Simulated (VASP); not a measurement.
The system is ZrGeSe.

```
Zr Se Ge
1.0
     3.69000    0.00000    0.00000
     0.00000    3.69000    0.00000
     0.00000    0.00000    8.24000
Zr Se Ge
2 2 2
Direct
  0.50000 0.00000 0.73200
  0.00000 0.50000 0.26800
  0.50000 0.00000 0.38200
  0.00000 0.50000 0.61800
  0.50000 0.50000 0.00000
  0.00000 0.00000 0.00000
```

* Program: VASP 6.6.1
* Task: single point
* Functional: PBE
* Potentials or basis: VASP PAW PBE potentials, release 64 (Zr_sv, Se, Ge_d)
* Cutoff: 520 eV
* k mesh: 7 × 7 × 4
* Occupations: fermi-dirac, width 0.05 eV
* Spin: no spin polarisation

On this cell: pressure 4.4 GPa; largest force 0.458 eV/Å; band gap on the k mesh none (metal or under the smearing width).

The same run follows on a disturbed copy (atoms moved at random, drawn with an rms of 0.05 Å):

```
Zr Se Ge
1.0
     3.69000    0.00000    0.00000
     0.00000    3.69000    0.00000
     0.00000    0.00000    8.24000
Zr Se Ge
2 2 2
Cartesian
  1.8733 0.0151 6.0242
  -0.0337 1.8042 2.1855
  1.8485 0.0011 3.0940
  -0.0063 1.8652 5.1334
  1.8293 1.8399 -0.0103
  0.0179 0.0066 -0.0580
```

**Question.** What changes?

**Answer.** The energy (extrapolated to zero smearing) moves by +6.2 meV/atom; pressure 4.8 GPa; largest force 0.716 eV/Å; band gap on the k mesh none (metal or under the smearing width).

Forces on the atoms (eV/Å):
```
Zr  -0.255 -0.033  0.345
Zr   0.287  0.384 -0.532
Se  -0.236 -0.223  0.294
Se   0.225 -0.078 -0.466
Ge   0.085  0.106  0.015
Ge  -0.106 -0.157  0.344
```

Stress tensor (GPa, compression positive):
```
 5.48  0.07 -0.02
 0.07  5.03  0.21
-0.02  0.21  3.95
```

Of two timed runs behind this (PBE single point; inputs of 6 atoms), the shorter took 3 min of wall time and the longer 9.9 min, on one MPI rank of AMD EPYC 7R13 (Zen 3). Launch command: `mpirun -np 1 vasp_std > vasp.out`. The hosts were shared, so the times are rough.
